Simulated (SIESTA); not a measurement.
Crystal: ZrPbO3.

```
Pb Zr O
1.0
     4.20893    0.00000    0.00000
     0.00000    4.20893    0.00000
     0.00000    0.00000    4.20893
Pb Zr O
1 1 3
Direct
  0.50000 0.50000 0.50000
  0.00000 0.00000 0.00000
  0.00000 0.50000 0.00000
  0.00000 0.00000 0.50000
  0.50000 0.00000 0.00000
```

The cell is a database's computed one.

Program: SIESTA 5.4.2. Alike in all runs: no spin polarisation; cell as given; smearing fermi-dirac 0.05 eV; grid cutoff 800 Ry; energy shift 0.003 Ry.

**Question.** Order these runs on this cell by their pressure, lowest first.
A. level PBEsol; potentials or basis PseudoDojo 0.4 standard (PBEsol files), DZP (energy shift 0.003 Ry; two zetas on semicore shells); k mesh 6 × 6 × 6
B. level LDA; potentials or basis PseudoDojo 0.4 standard (LDA files), DZP (energy shift 0.003 Ry; two zetas on semicore shells); k mesh 6 × 6 × 6
C. level PBEsol; potentials or basis PseudoDojo 0.4 standard (PBEsol files), SZP (energy shift 0.003 Ry); k mesh 4 × 4 × 4; wannier functions 22; bands left out below 0; wannier mesh 4 × 4 × 4

**Answer.** B (-8.6 GPa), A (-5.0 GPa), C (-2.9 GPa).

Caveats: the basis of atomic orbitals isn't converged, which shifts pressures, moduli and gaps.

Not every run made on this cell is shown here.

Run times: 3 timed runs behind this (inputs of 5 atoms) took 96 s to 1.8 min of wall time each, on one thread of Arm Neoverse V2 or Intel Xeon 6975P-C (Granite Rapids). Among them: PBEsol band structure, 96 s; LDA band structure, 1.8 min. The times give a sense of scale, and aren't a controlled comparison. The hosts were shared with other jobs, which can slow a run.
